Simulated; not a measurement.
The system is SnPbSe2.

```
CELL_PARAMETERS angstrom
2.15731 1.24552 7.04472
-2.15731 1.24552 7.04472
0.00000 -2.49105 7.04472
ATOMIC_POSITIONS crystal
Pb 0.00000 0.00000 0.00000
Sn 0.50000 0.50000 0.50000
Se 0.24744 0.24744 0.24744
Se 0.75256 0.75256 0.75256
```

The cell comes from a database or a generator and needn't be the stable form of this composition.

```yaml
Program: an electronic-structure code
Task: single point
Functional: PBE
Potentials_or_basis: built-in PAW
Cutoff: "420 eV (not typed: the program's choice for these potentials)"
k_mesh: 7 × 7 × 7
Occupations: fermi-dirac, width 0.05 eV
Spin: no spin polarisation
```

On this cell: pressure 0.9 GPa; largest force 0.015 eV/Å; band gap on the k mesh 0.08 eV, direct.

The same run follows on a disturbed copy (atoms moved at random, drawn with an rms of 0.05 Å):

```
Pb Sn Se
1.0
     2.15731    1.24552    7.04472
    -2.15731    1.24552    7.04472
     0.00000   -2.49105    7.04472
Pb Sn Se
1 1 2
Direct
  0.98951 0.01121 0.99615
  0.51116 0.49860 0.49089
  0.24486 0.25438 0.24879
  0.75017 0.75579 0.75077
```

What changes?

The energy moves by +2.0 meV/atom; pressure 1.0 GPa; largest force 0.150 eV/Å; band gap on the k mesh 0.14 eV, direct.

Forces on the atoms (eV/Å):
```
Pb   0.086  0.019  0.099
Sn  -0.065 -0.019 -0.098
Se   0.004  0.007 -0.150
Se  -0.025 -0.007  0.148
```

Caveats: odd divisions of the mesh miss points on the zone boundary, where band edges often lie, so the gap on the mesh can be too wide; spin-orbit coupling is left out, which as a rule narrows the gap of such compounds by several tenths of an eV.

A k mesh can miss the band edges.

Cost: of two timed runs behind this (PBE single point; inputs of 4 atoms), the shorter needed 2.5 s of wall time and the longer 13 s, on 2 threads of Intel Xeon 6975P-C (Granite Rapids). Launch command: `dft run input.yaml --threads 2 --pin off --max-ram 5120MiB --backend cpu --events-out ev --progress --plain --runs-dir out`. The hosts were shared, and the program was a development build.
